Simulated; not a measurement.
# Field gradients of MgAl2S4 from run to run

Cell of run 1: a COD entry, atoms as given.

Space group Pnma (No. 62); a = 12.5110, b = 7.2200, c = 5.9210 Å.

| site | Wyckoff | site symmetry | x | y | z |
| --- | --- | --- | --- | --- | --- |
| Mg | 4c | .m. | 0.2658 | 0.2500 | 0.9971 |
| Al5 | 4c | .m. | 0.0854 | 0.2500 | 0.4117 |
| Al9 | 4a | -1 | 0.0000 | 0.0000 | 0.0000 |
| S13 | 8d | 1 | 0.1578 | 0.0044 | 0.2396 |
| S21 | 4c | .m. | 0.4260 | 0.2500 | 0.2713 |
| S25 | 4c | .m. | 0.0844 | 0.2500 | 0.7869 |

One atom of each set is listed.

Relaxed positions (PBE, cell held):

Mg (0.2653, 0.2500, 0.9986)
Al5 (0.0851, 0.2500, 0.4097)
Al9 (0.0000, 0.0000, 0.0000)
S13 (0.1588, 0.0037, 0.2387)
S21 (0.4251, 0.2500, 0.2712)
S25 (0.0844, 0.2500, 0.7877)

All runs are DFT with the program (plane waves and PAW, scalar-relativistic unless spin–orbit coupling is named, Γ-centred meshes, Fermi–Dirac smearing where given) in this cell.

Run 1: PBE, atoms as given; 420 eV, 3×4×5 k-points, smearing 0.02 eV.
Run 2: PBE, atoms relaxed; 420 eV, 3×4×5 k-points, smearing 0.02 eV.
Run 3: r2SCAN, at the relaxed atoms; 500 eV, 3×4×5 k-points, smearing 0.02 eV.

```csv
run,Al5 V_zz (η),S13 V_zz (η),S21 V_zz (η)
1,1.07 (0.49),-3.96 (0.48),-0.90 (0.01)
2,0.90 (0.38),-4.06 (0.38),-0.70 (0.15)
3,?,?,?
```

V_zz in 10²¹ V/m²; 3 of the 6 sets of like atoms are followed.

**Question.** Estimate the row of run 3.

**Answer.** Al5: 0.90 (0.39); S13: -4.07 (0.41); S21: -0.84 (0.12). It lies nearest to run 2, from whose tensors on these sites it differs by 0.20 at most (largest principal value of the difference, on S13). Taken one at a time, the positions of the atoms (as given or relaxed) move the tensors on these sites by up to 0.28 (largest principal value of the change, on S13), the functional (r2SCAN with its higher cutoff) by 0.20 (S13).

With these PAW files V_zz is typically within 2 to 3 % of all-electron values, but misses above 10 % occur on Al. Run 1: The values hang on the deposited positions: relaxing the atoms moves V_zz on S21 from -0.90 to -0.70.

Time and hardware: 3 timed runs behind this (inputs of 28 atoms) needed 40 to 89 s of wall time each, on one thread of AMD EPYC 9R45 (Zen 5). Launch command: `dft run input.yaml --threads 1 --pin off --max-ram 3072MiB --backend cpu --events-out ev --progress --plain --runs-dir out`. The hosts were shared, and the program was a development build.
